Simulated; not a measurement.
# Mechanical response of SnS2 (P-3m1)

```
CELL_PARAMETERS angstrom
3.67331 0.00000 0.00000
-1.83665 3.18118 0.00000
0.00000 0.00000 6.26476
ATOMIC_POSITIONS crystal
Sn 0.00000 0.00000 0.00000
S 0.33333 0.66667 0.23337
S 0.66667 0.33333 0.76663
```

The conventional cell has a = 3.673 Å, b = 3.673 Å, c = 6.265 Å, α = 90.00°, β = 90.00°, γ = 120.00°. Sn (atom 1) has 6 S at 2.58 Å as nearest neighbours. S (atom 2) is surrounded by 3 Sn at 2.58 Å.

Level of theory, where no other is named: r²SCAN, all-electron LAPW, scalar-relativistic. k mesh 8×8×4, fixed occupations, basis error target 0.5 meV/atom. The cell was relaxed by PAW under this functional, which moved its volume by +9 % from the database entry's.

The cell is trigonal and carries a residual pressure of 0.02 GPa at this level. Each strain component that symmetry leaves independent is applied at ±0.003, the ions relax wherever a strain frees them, and the stress (tension positive, GPa) is read. Shears are engineering strains, γ = 2ε.

| strain | size | σxx | σyy | σzz | σyz | σxz | σxy |
| --- | --- | --- | --- | --- | --- | --- | --- |
| xx | -0.003 | -0.4002 | -0.1147 | -0.0401 | 0.0007 | 0.0000 | 0.0000 |
| xx | +0.003 | 0.3562 | 0.0792 | -0.0109 | -0.0005 | 0.0000 | 0.0000 |
| zz | -0.003 | -0.0326 | -0.0326 | -0.0653 | 0.0000 | 0.0000 | 0.0000 |
| zz | +0.003 | -0.0033 | -0.0033 | 0.0122 | 0.0000 | 0.0000 | 0.0000 |
| yz | -0.003 | -0.0169 | -0.0180 | -0.0257 | -0.0139 | 0.0000 | 0.0000 |
| yz | +0.003 | -0.0182 | -0.0168 | -0.0257 | 0.0135 | 0.0000 | 0.0000 |

A central difference gives one constant, for example C11 ≈ (0.3562 − (-0.4002))/(0.006) = 126.1 GPa; the program then imposes the crystal's symmetry on the whole matrix.

Q: What are the independent elastic constants?

A: C11 = 126.1, C12 = 32.3, C13 = 4.9, C14 = -0.2, C33 = 12.9, C44 = 4.6 GPa.

Q: Is the crystal stable against homogeneous strain?

A: The least eigenvalue of the 6×6 matrix is 4.6 GPa, so yes.

Q: What moduli does a random aggregate of grains have?

A: Voigt and Reuss bounds: B from 12.1 to 38.8 and G from 8.4 to 26.1 GPa; their means are B = 25.5 and G = 17.2 GPa. Then E = 9BG/(3B + G) = 42.1 GPa, ν = (3B − 2G)/(6B + 2G) = 0.224 and B/G = 1.48, on the brittle side of Pugh's 1.75 (a rule of thumb, made for metals; it doesn't predict ductility here).

Q: With the density of 4.147 g/cm³, how fast does sound travel, and what Debye temperature follows?

A: 

```csv
direction,slow (m/s),middle (m/s),fast (m/s)
x,1048,3362,5513
y,1048,3362,5513
z,1048,1048,1765
```

The mean of v⁻³ over directions and branches gives v_m = 1667 m/s and θ_D = (ħ/k_B) v_m (6π²n)^(1/3) = 171 K, n being atoms per volume. Young's modulus spans 12 to 117 GPa over directions, and the universal anisotropy index is 12.78.

Q: How far do the constants move if PAW replaces LAPW in the same cell?

A: 

| constant | LAPW (GPa) | PAW (GPa) | difference |
| --- | --- | --- | --- |
| C11 | 126.1 | 125.9 | -0.2 |
| C12 | 32.3 | 32.3 | 0.0 |
| C13 | 4.9 | 4.9 | 0.0 |
| C14 | -0.2 | -0.2 | 0.0 |
| C33 | 12.9 | 12.7 | -0.2 |
| C44 | 4.6 | 4.5 | -0.1 |

Keep in mind: no dispersion correction, so the spacing and stiffness between layers or molecules are poor; the frozen-core PAW files of the compared runs were fitted under PBE, their cores solved anew for this functional.

Cost: of two timed runs behind this (r2SCAN elastic-constant; inputs of 3 atoms), the shorter took 43 s of wall time and the longer 2.9 min, on 2 threads of AMD EPYC 9R45 (Zen 5). Launch command: `dft run input.yaml --threads 2 --pin off --max-ram 5120MiB --backend cpu --events-out ev --progress --plain --runs-dir out`. The hosts were shared with other jobs. The program was a development build.
